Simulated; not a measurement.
A run of the program:

Contents of input.yaml:

```yaml
crystal:
  lattice:
    - [1.632875675, -2.29749265, 0.0]
    - [1.632875675, 2.29749265, 0.0]
    - [0.0, 0.0, 4.68412869]
  atoms:
    - { symbol: Ta, position: [0.0, 0.0, 0.0] }
    - { symbol: Ti, position: [0.5, 0.5, 0.5] }
hamiltonian:
  xc: pbesol
  pseudopotentials: { kind: paw }
kpoints:
  mp_grid: { grid: [10, 10, 6] }
scf:
  occupations: { method: fermi_dirac, width: 0.05 }
output:
  forces: true
  stress: true
  eigenvalues: true
relax:
  f_tol: 0.01
  max_steps: 40
  cell: { stress_tol: 0.05, p_target: 2.0 }
```

Potentials or basis: built-in PAW.

The run is started by

```bash
$ dft run input.yaml --threads 2 --pin off --max-ram 5632MiB --backend cpu --events-out ev --progress --plain --runs-dir out
```

Hardware: 2 threads of Intel(R) Xeon(R) Processor @ 2.50GHz (Skylake/Cascade Lake) (shared host).

Problem. Estimate the wall time of this run.

Solution. Run time: 33 s on 2 threads of Intel(R) Xeon(R) Processor @ 2.50GHz (Skylake/Cascade Lake) (shared host), peak memory 0.42 GiB. Counts: scf iterations 45, plane waves 649, k points 124, bands 17, ion steps 7.
